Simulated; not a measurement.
This script drives the Python package of the program (0.2.0).

Script `pdos_hgte.py`:
```python
"""Projected density of states of HgTe."""

import dft as az
import numpy as np


def main() -> None:
    lattice = az.Lattice.of(
        [4.6554375, 0.0, 0.0],
        [-2.32771875, 4.03172714, 0.0],
        [0.0, 0.0, 10.42318864],
    )
    sites = [
        ("Hg", [0.31614153, 0.31614153, 0.0]),
        ("Hg", [0.0, 0.68385847, 2 / 3]),
        ("Hg", [0.68385847, 0.0, 1 / 3]),
        ("Te", [0.48557095, 0.48557095, 0.5]),
        ("Te", [0.0, 0.51442905, 1 / 6]),
        ("Te", [0.51442905, 0.0, 5 / 6]),
    ]
    xtal = az.Crystal(lattice=lattice)
    for symbol, position in sites:
        xtal = xtal.atom(symbol, position)

    base = (
        xtal.calculation()
        .functional("r2scan")
        .kpoints(6, 6, 2)
        .occupations("Fixed")
        .scf(extra_bands=18)
        .density_of_states(projected=True, method="smearing", broadening_width=0.15, energy_step=0.1)
    )
    session = base.session()
    planned = session.plan(threads=1)
    result = planned.execute()
    data = result.report

    dos = result.density_of_states()
    energy = np.asarray(dos.energies_ev) - dos.fermi_ev
    curves = {}
    for site in result.projected_density_of_states().sites:
        for shell in site.shells:
            weight = sum(np.sum(curve.g_bin_mean_per_ev, axis=0) for curve in shell.curves)
            name = f"{site.species} {shell.label}"
            curves[name] = curves.get(name, 0) + weight

    print("E-EF   " + " ".join(f"{name:>8s}" for name in curves))
    for e in np.arange(-10, 6 + 0.1, 0.5):
        print(f"{e:5.1f}  " + " ".join(f"{np.interp(e, energy, g):8.3f}" for g in curves.values()))


if __name__ == "__main__":
    main()
```

It is started by `python pdos_hgte.py`. How long does it take on 1 thread of Arm Neoverse V2, with other jobs on the host, and how much memory does it need?

It took about 32 s, with a peak of 0.85 GiB, for 1 run of the engine.

`python pdos_hgte.py` gives:
```text
DeckWarning: basis.ecutwfc = 500 eV, auto-derived from the records' recommended cutoffs: set by Hg (their level for a meta-GGA)
E-EF      Hg 5S    Hg 6S    Hg 5P    Hg 5D    Te 5S    Te 5P    Te 4D
-10.0     0.000    0.000    0.000    0.000    0.000    0.000    0.000
 -9.5     0.000    0.000    0.000    0.000    0.000    0.000    0.000
 -9.0     0.000    0.000    0.000    0.000    0.000    0.000    0.000
 -8.5     0.000    0.000    0.000    0.000    0.000    0.000    0.000
 -8.0     0.000    0.040    0.000    0.801    0.000    0.139    0.001
 -7.5     0.002    0.116    0.001    6.022    0.294    0.831    0.003
 -7.0     0.001    0.124    0.002   39.347    0.313    1.052    0.004
 -6.5     0.000    0.064    0.001    7.040    0.419    0.153    0.000
 -6.0     0.000    0.001    0.000    0.029    0.004    0.000    0.000
 -5.5     0.000    0.007    0.000    0.002    0.000    0.006    0.000
 -5.0     0.005    1.661    0.001    0.478    0.061    1.475    0.001
 -4.5     0.005    2.077    0.002    0.540    0.208    1.754    0.001
 -4.0     0.002    1.182    0.003    0.150    0.210    1.410    0.001
 -3.5     0.000    0.257    0.002    0.031    0.079    0.545    0.000
 -3.0     0.000    0.254    0.007    0.063    0.121    1.853    0.000
 -2.5     0.000    0.121    0.014    0.112    0.022    3.508    0.000
 -2.0     0.000    0.164    0.015    0.180    0.033    4.714    0.000
 -1.5     0.000    0.180    0.012    0.234    0.050    5.562    0.000
 -1.0     0.000    0.129    0.005    0.220    0.029    4.195    0.000
 -0.5     0.000    0.099    0.002    0.139    0.007    2.547    0.000
  0.0     0.000    0.010    0.000    0.018    0.000    0.355    0.000
  0.5     0.000    0.000    0.000    0.000    0.000    0.000    0.000
  1.0     0.001    0.125    0.000    0.014    0.012    0.210    0.000
  1.5     0.007    0.965    0.001    0.085    0.114    1.530    0.001
  2.0     0.014    1.586    0.000    0.114    0.099    2.460    0.001
  2.5     0.015    1.623    0.000    0.088    0.073    2.148    0.001
  3.0     0.001    0.159    0.000    0.006    0.006    0.196    0.000
  3.5     0.001    0.057    0.000    0.004    0.003    0.089    0.000
  4.0     0.000    0.036    0.000    0.006    0.004    0.110    0.000
  4.5     0.000    0.034    0.000    0.005    0.005    0.086    0.000
  5.0     0.001    0.108    0.000    0.011    0.008    0.190    0.000
  5.5     0.001    0.151    0.000    0.012    0.009    0.219    0.000
  6.0     0.001    0.085    0.000    0.009    0.005    0.162    0.000
```
(Warnings from the package without file and line.)

What to keep in mind:
- Spin-orbit coupling, left out here, can change this gap by several tenths of an eV, and inverted bands can meet off the mesh.
- With fixed filling the reported Fermi level is the top filled level among the k-points of the SCF.
- The crystal has a gap of about 0.87 eV on the mesh; any density of states at or just above the Fermi level is the tail of the broadening.
- Spin-orbit coupling, which matters for elements this heavy, is left out.
- This cell is a computed structure, which may not be the phase found in nature.
- Curves are summed over the cell's atoms. Only shells that the potentials hold have channels, so projections don't add up to the total, least of all where a shell is missing (p of most metals); heights and places of peaks move with the mesh.
- The computed bands are complete only to about 8.6 eV above the Fermi level; beyond that the density of states is undercounted.
